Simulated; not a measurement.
Crystal: CuF2.

```
CELL_PARAMETERS angstrom
-1.86640 1.86640 5.96693
1.86640 -1.86640 5.96693
1.86640 1.86640 -5.96693
ATOMIC_POSITIONS crystal
Cu 0.00000 0.00000 0.00000
F 0.00000 0.50000 0.50000
F 0.50000 0.00000 0.50000
```

The cell comes from a database or a generator and needn't be the stable form of this composition.

```yaml
Program: an electronic-structure code
Task: relaxation of cell and atoms
Functional: PBEsol
Dispersion: D3(BJ)-ATM
Potentials_or_basis: built-in PAW
Cutoff: "420 eV (not typed: the program's choice for these potentials)"
k_mesh: 10 × 10 × 10
Occupations: fermi-dirac, width 0.05 eV
Spin: no spin polarisation
```

At the start: volume 27.71 Å³/atom.

Question: Where does the relaxation end?

Answer: It ends after 23 steps and the volume is 13.05 Å³/atom (-52.9 %); space group I4/mmm (No. 139, to 0.05 Å).

The path:
| step | energy change (eV) | largest force (eV/Å) | volume (Å³) |
| --- | --- | --- | --- |
| 1 | 0.0000 | 0.0000 | 83.14 |
| 2 | -0.0106 | 0.0000 | 81.92 |
| 3 | -0.0201 | 0.0000 | 79.82 |
| 4 | -0.0208 | 0.0000 | 79.59 |
| 5 | -0.0258 | 0.0000 | 77.78 |
| 6 | -0.0282 | 0.0000 | 76.87 |
| 7 | -0.0310 | 0.0000 | 75.78 |
| 8 | -0.0360 | 0.0000 | 73.85 |
| 9 | -0.0265 | 0.0000 | 73.85 |
| 10 | -0.0436 | 0.0000 | 69.77 |
| 11 | -0.0587 | 0.0000 | 65.81 |
| 12 | -0.0755 | 0.0000 | 61.83 |
| 13 | -0.0952 | 0.0000 | 57.86 |
| 14 | -0.1186 | 0.0000 | 53.89 |
| 15 | -0.1466 | 0.0000 | 49.92 |
| 16 | -0.1797 | 0.0000 | 45.96 |
| 17 | -0.2134 | 0.0000 | 42.00 |
| 18 | -0.2251 | 0.0000 | 38.11 |
| 19 | -0.2258 | 0.0000 | 39.91 |
| 20 | -0.2270 | 0.0000 | 39.22 |
| 21 | -0.2151 | 0.0000 | 39.22 |
| 22 | -0.2155 | 0.0000 | 39.14 |
| 23 | -0.2151 | 0.0000 | 39.14 |

Final structure:
```yaml
crystal:
  lattice:
    - [-1.84939, 1.84939, 2.86088]
    - [1.84939, -1.84939, 2.86088]
    - [1.84939, 1.84939, -2.86088]
  atoms:
    - { symbol: Cu, position: [0.00000, 0.00000, 0.00000] }
    - { symbol: F, position: [0.00000, 0.50000, 0.50000] }
    - { symbol: F, position: [0.50000, 0.00000, 0.50000] }
```

Caveat: the volume moved by over 15 %; the plane-wave basis is chosen anew once the cell has moved, so the energies of steps on either side of that aren't comparable; the pressure holds a Pulay correction of +0.7 GPa for the finite cutoff; an odd number of electrons without spin polarisation forces a metal; a magnetic or distorted state may lie lower; the run has no spin polarisation; pairwise dispersion overbinds metals, which lowers pressure and volume; the PAW data sets come from PBE, with cores solved anew for the run's functional, which leaves a small shift of forces and pressure.

The run behind this (3 atoms in its input) took 3.8 min of wall time on 2 threads of Intel Xeon at 2.5 GHz (Skylake/Cascade Lake), with a peak memory of 0.49 GiB. The command was `dft run input.yaml --threads 2 --pin off --max-ram 5632MiB --backend cpu --events-out ev --progress --plain --runs-dir out`. The host was shared, so the time is rough. The program was a development build.
